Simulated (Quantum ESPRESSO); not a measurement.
# MgO (Periclase): modes at Γ and the response to a field

Which modes does MgO (Periclase) have at the zone centre?

Calculated with Quantum ESPRESSO 7.5; DFT PBE, scalar-relativistic, plane waves, PseudoDojo norm-conserving pseudopotentials.

The experiments to compare with:

“Infrared Optical Properties of Ferropericlase (Mg1-xFexO): Experiment and Theory” (2007, arxiv:0704.2267) quotes from earlier work for MgO, rocksalt (bulk crystal): lattice constant a (cubic lattice constant) 4.212 Å [literature value, temperature not stated]; ε∞ (high-frequency dielectric constant) 2.95 ± 0.1 at 295 K; infrared mode (TO phonon at Gamma (T1u)) 396.5 cm⁻¹ at 295 K.

The database entry behind the starting cell differs from later determinations by our own check (about 0.1 % long), so it need not match the best structure at ambient conditions.

## (1) The structure

It takes space group Fm-3m (No. 225, cubic). Conventional cell: a = 4.217 Å, b = 4.217 Å, c = 4.217 Å, α = 90.00°, β = 90.00°, γ = 90.00°. Nearest to Mg lie 6 O at 2.11 Å. Nearest to O lie 6 Mg at 2.11 Å. Farther neighbours and most contacts between anions are not listed.

## (2) A first look

Before anything dear is run, a loose run with smearing shows whether this is a metal and how far the cell is from rest.

The input, probe.in:

```
&control
   calculation = 'scf'
   prefix = 'x'
   outdir = './tmp'
   pseudo_dir = './pseudo'
   tprnfor = .true.
   tstress = .true.
   verbosity = 'high'
/
&system
   ibrav = 2
   celldm(1) = 7.96897507
   nat = 2
   ntyp = 2
   ecutwfc = 92.0
   occupations = 'smearing'
   smearing = 'gaussian'
   degauss = 0.01
/
&electrons
   conv_thr = 1.0d-07
   mixing_beta = 0.7
   electron_maxstep = 100
/
ATOMIC_SPECIES
 Mg     24.3050  Mg.upf
 O      15.9990  O.upf
ATOMIC_POSITIONS crystal
 Mg     0.000000000   0.000000000   0.000000000
 O      0.500000000   0.500000000   0.500000000
K_POINTS automatic
 8 8 8 0 0 0
```

Launch:

```console
$ OMP_NUM_THREADS=1 mpirun -n 4 pw.x -nk 4 -in probe.in > probe.out
```

Output:

```text
[banners, grids, parts of the stress and lines that vanish by symmetry left out]
Program PWSCF v.7.5
     bravais-lattice index     =            2
     lattice parameter (alat)  =       7.9690  a.u.
[...]
kinetic-energy cutoff     =      92.0000  Ry
     charge density cutoff     =     368.0000  Ry
     scf convergence threshold =      1.0E-07
[...]
Exchange-correlation= PBE
                           (   1   4   3   4   0   0   0)
[...]
48 Sym. Ops., with inversion, found
[...]
(     0          1          0      )
                  (     0          0          1      )
[...]
(  0.0000000  1.0000000  0.0000000 )
                  (  0.0000000  0.0000000  1.0000000 )
[...]
(     1          0         -1      )
                  (     0          0         -1      )
[...]
(  0.0000000 -1.0000000  0.0000000 )
[...]
(     0          1         -1      )
                  (     0          1          0      )
[...]
( -1.0000000  0.0000000  0.0000000 )
                  (  0.0000000  1.0000000  0.0000000 )
[...]
number of k points=    29  Gaussian smearing, width (Ry)=  0.0100
[...]
End of self-consistent calculation
[...]
the Fermi energy is    10.6747 ev
!    total energy              =    -152.10220257 Ry
[...]
convergence has been achieved in   7 iterations
[...]
atom    1 type  1   force =    -0.00000000   -0.00000000    0.00000000
     atom    2 type  2   force =    -0.00000000   -0.00000000    0.00000000
[...]
Total force =     0.000000     Total SCF correction =     0.000000
[...]
total   stress  (Ry/bohr**3)                   (kbar)     P=       39.61
[...]
XML data file, charge density, pseudopotentials, collected wavefunctions

   JOB DONE.
```

The job ended after 2.9 s (4 MPI ranks of Intel Xeon Platinum 8488C (Sapphire Rapids), shared host; 11 s of CPU time).

Numbers from this step:

```yaml
volume_per_atom: 9.374 Å³
pressure: 3.961 GPa
gap_on_the_k_mesh: 4.733 eV
```

A gap of 4.7 eV opens on this mesh, so the crystal is taken as an insulator; the start stands at 4.0 GPa.

## (3) Relaxation

The relaxation runs at a cutoff a fifth above that of the response, since stress converges more slowly with the basis than frequencies do. Forces and stress are brought to rest with tight thresholds.

The input, relax.in:

```
&control
   calculation = 'vc-relax'
   prefix = 'x'
   outdir = './tmp'
   pseudo_dir = './pseudo'
   tprnfor = .true.
   tstress = .true.
   forc_conv_thr = 2.0d-05
   etot_conv_thr = 1.0d-07
   nstep = 40
/
&system
   ibrav = 2
   celldm(1) = 7.96897507
   nat = 2
   ntyp = 2
   ecutwfc = 110
   occupations = 'fixed'
   nbnd = 10
/
&electrons
   conv_thr = 1.0d-11
   mixing_beta = 0.7
   electron_maxstep = 100
/
&ions
/
&cell
   press_conv_thr = 0.2
/
ATOMIC_SPECIES
 Mg     24.3050  Mg.upf
 O      15.9990  O.upf
ATOMIC_POSITIONS crystal
 Mg     0.000000000   0.000000000   0.000000000
 O      0.500000000   0.500000000   0.500000000
K_POINTS automatic
 10 10 10 0 0 0
```

Launch:

```console
$ OMP_NUM_THREADS=1 mpirun -n 4 pw.x -nk 4 -in relax.in > relax.out
```

Output:

```text
[banners, grids, parts of the stress and lines that vanish by symmetry left out]
[banner, memory and clock lines left out]
Program PWSCF v.7.5

[...]
kinetic-energy cutoff     =     110.0000  Ry
     charge density cutoff     =     440.0000  Ry
     scf convergence threshold =      1.0E-11
[...]
energy convergence thresh.=      1.0E-07
     force convergence thresh. =      2.0E-05
     press convergence thresh. =      2.0E-01
     Exchange-correlation= PBE
                           (   1   4   3   4   0   0   0)
[...]
48 Sym. Ops., with inversion, found
[...]
number of k points=    47
[...]
End of self-consistent calculation
[...]
highest occupied, lowest unoccupied level (ev):     8.0107   12.7438
!    total energy              =    -152.10223018 Ry
[...]
convergence has been achieved in  12 iterations
[...]
atom    1 type  1   force =     0.00000000    0.00000000    0.00000000
     atom    2 type  2   force =    -0.00000000    0.00000000   -0.00000000
     Total force =     0.000000     Total SCF correction =     0.000000
[...]
total   stress  (Ry/bohr**3)                   (kbar)     P=       40.03
[...]
number of bfgs steps    =   0
[...]
CELL_PARAMETERS (alat=  7.96897507)
[...]
ATOMIC_POSITIONS (crystal)
Mg               0.0000000000        0.0000000000        0.0000000000
O                0.5000000000        0.5000000000        0.5000000000
[...]
New effective cutoffs (rho, wfc):  433.60  108.50
[...]
End of self-consistent calculation
[...]
highest occupied, lowest unoccupied level (ev):     7.7643   12.3016
!    total energy              =    -152.10264776 Ry
[...]
convergence has been achieved in   7 iterations
[...]
atom    1 type  1   force =     0.00000000   -0.00000000   -0.00000000
     atom    2 type  2   force =    -0.00000000    0.00000000    0.00000000
     Total force =     0.000000     Total SCF correction =     0.000000
[...]
total   stress  (Ry/bohr**3)                   (kbar)     P=        7.76
[...]
number of bfgs steps    =   1
[...]
CELL_PARAMETERS (alat=  7.96897507)
[...]
ATOMIC_POSITIONS (crystal)
Mg              -0.0000000000       -0.0000000000       -0.0000000000
O                0.5000000000        0.5000000000        0.5000000000
[...]
New effective cutoffs (rho, wfc):  432.16  108.14
[...]
End of self-consistent calculation
[...]
highest occupied, lowest unoccupied level (ev):     7.7050   12.1954
!    total energy              =    -152.10266527 Ry
[...]
convergence has been achieved in   7 iterations
[...]
atom    1 type  1   force =     0.00000000    0.00000000    0.00000000
     atom    2 type  2   force =     0.00000000    0.00000000    0.00000000
     Total force =     0.000000     Total SCF correction =     0.000000
[...]
total   stress  (Ry/bohr**3)                   (kbar)     P=        0.30
[...]
number of bfgs steps    =   2
[...]
CELL_PARAMETERS (alat=  7.96897507)
[...]
ATOMIC_POSITIONS (crystal)
Mg              -0.0000000000       -0.0000000000       -0.0000000000
O                0.5000000000        0.5000000000        0.5000000000
[...]
New effective cutoffs (rho, wfc):  432.11  108.12
[...]
End of self-consistent calculation
[...]
highest occupied, lowest unoccupied level (ev):     7.7027   12.1912
!    total energy              =    -152.10266530 Ry
[...]
convergence has been achieved in   5 iterations
[...]
atom    1 type  1   force =     0.00000000    0.00000000    0.00000000
     atom    2 type  2   force =    -0.00000000   -0.00000000   -0.00000000
     Total force =     0.000000     Total SCF correction =     0.000000
[...]
total   stress  (Ry/bohr**3)                   (kbar)     P=        0.00
[...]
bfgs converged in   4 scf cycles and   3 bfgs steps
[...]
End of BFGS Geometry Optimization
     Final enthalpy           =    -152.1026652985 Ry
     File ./tmp/x.bfgs deleted, as requested
[...]
CELL_PARAMETERS (alat=  7.96897507)
[...]
ATOMIC_POSITIONS (crystal)
Mg              -0.0000000000       -0.0000000000       -0.0000000000
O                0.5000000000        0.5000000000        0.5000000000
[...]
Final scf calculation at the relaxed structure.
[...]
kinetic-energy cutoff     =     110.0000  Ry
     charge density cutoff     =     440.0000  Ry
     scf convergence threshold =      1.0E-13
[...]
press convergence thresh. =      2.0E-01
     Exchange-correlation= PBE
                           (   1   4   3   4   0   0   0)
[...]
48 Sym. Ops., with inversion, found
[...]
number of k points=    47
[...]
End of self-consistent calculation
[...]
highest occupied, lowest unoccupied level (ev):     7.7027   12.1912
!    total energy              =    -152.10266646 Ry
[...]
convergence has been achieved in  15 iterations
[...]
atom    1 type  1   force =     0.00000000    0.00000000   -0.00000000
     atom    2 type  2   force =    -0.00000000   -0.00000000    0.00000000
     Total force =     0.000000     Total SCF correction =     0.000000
[...]
total   stress  (Ry/bohr**3)                   (kbar)     P=       -0.00
[...]
XML data file, charge density, pseudopotentials, collected wavefunctions
```

It took 19 s on 4 MPI ranks.

The steps of the relaxation:

```csv
step,energy less that of the first step (eV),largest force (eV/Å),pressure (GPa),volume (Å³)
1,0.0000,0.0000,4.00,18.75
2,-0.0057,0.0000,0.78,19.13
3,-0.0059,0.0000,0.03,19.23
4,-0.0059,0.0000,0.00,19.23
5,-0.0059,0.0000,0.00,19.23
```

```csv
"conventional cell, symmetrised",before,after,change
a (Å),4.217,4.253,+0.9 %
b (Å),4.217,4.253,+0.9 %
c (Å),4.217,4.253,+0.9 %
volume (Å³/atom),9.37,9.62,+2.6 %
```

Final coordinates:

```xyz
2
Lattice="-2.1265 0.0000 2.1265 0.0000 2.1265 2.1265 -2.1265 2.1265 0.0000" Properties=species:S:1:pos:R:3 pbc="T T T"
Mg    0.0000    0.0000    0.0000
O    -2.1265    2.1265    2.1265
```

The last row of the table of steps is pw.x's closing run on a basis chosen anew for the final cell, so its energy can jump.

This step gave:

```
volume per atom   : 9.616 Å³
pressure          : 0 GPa
gap on the k-mesh : 4.489 eV
```

The volume changes by +2.6 % from the cell with which this run began.

## (4) Ground state

Perturbation theory inherits every error of the wavefunctions, so the threshold is set near the limit of the arithmetic. With a gap, occupations are fixed, which also allows the response to an electric field.

The input, scf.in:

```
&control
   calculation = 'scf'
   prefix = 'x'
   outdir = './tmp'
   pseudo_dir = './pseudo'
   tprnfor = .true.
   tstress = .true.
/
&system
   ibrav = 2
   celldm(1) = 8.03698857
   nat = 2
   ntyp = 2
   ecutwfc = 92.0
   occupations = 'fixed'
   nbnd = 10
/
&electrons
   conv_thr = 1.0d-12
   mixing_beta = 0.7
   electron_maxstep = 100
/
ATOMIC_SPECIES
 Mg     24.3050  Mg.upf
 O      15.9990  O.upf
ATOMIC_POSITIONS crystal
 Mg     0.000000000   0.000000000   0.000000000
 O      0.500000000   0.500000000   0.500000000
K_POINTS automatic
 12 12 12 0 0 0
```

Launch:

```console
$ OMP_NUM_THREADS=1 mpirun -n 4 pw.x -nk 4 -in scf.in > scf.out
```

Output:

```text
[banners, grids, parts of the stress and lines that vanish by symmetry left out]
[banner, memory and clock lines left out]
Program PWSCF v.7.5

[...]
kinetic-energy cutoff     =      92.0000  Ry
     charge density cutoff     =     368.0000  Ry
     scf convergence threshold =      1.0E-12
[...]
Exchange-correlation= PBE
                           (   1   4   3   4   0   0   0)
[...]
48 Sym. Ops., with inversion, found
[...]
number of k points=    72
[...]
End of self-consistent calculation
[...]
highest occupied, lowest unoccupied level (ev):     7.7028   12.1914
!    total energy              =    -152.10264103 Ry
[...]
convergence has been achieved in  16 iterations
[...]
atom    1 type  1   force =     0.00000000    0.00000000   -0.00000000
     atom    2 type  2   force =     0.00000000    0.00000000    0.00000000
     Total force =     0.000000     Total SCF correction =     0.000000
[...]
total   stress  (Ry/bohr**3)                   (kbar)     P=       -0.12
[...]
XML data file, charge density, pseudopotentials, collected wavefunctions
```

The job ended after 7.3 s (4 MPI ranks).

This step gave:

| Item | Value |
| --- | --- |
| pressure | -0.01200 GPa |

The cell stands at -0.012 GPa, close enough for phonons.

(Continued in part 2 of 5.)

[Host names and launcher messages were left out of these logs when they were recorded.]

[Logs are printed without paths, hosts, clocks, repeated set-up lines and the standing remarks that a program may print on its own settings, such as how far it seeks lower states.]

[Hosts, paths, dates, database ids (printed as entryN), source tags and the programs' standing remarks are cut or masked in the printed files.]
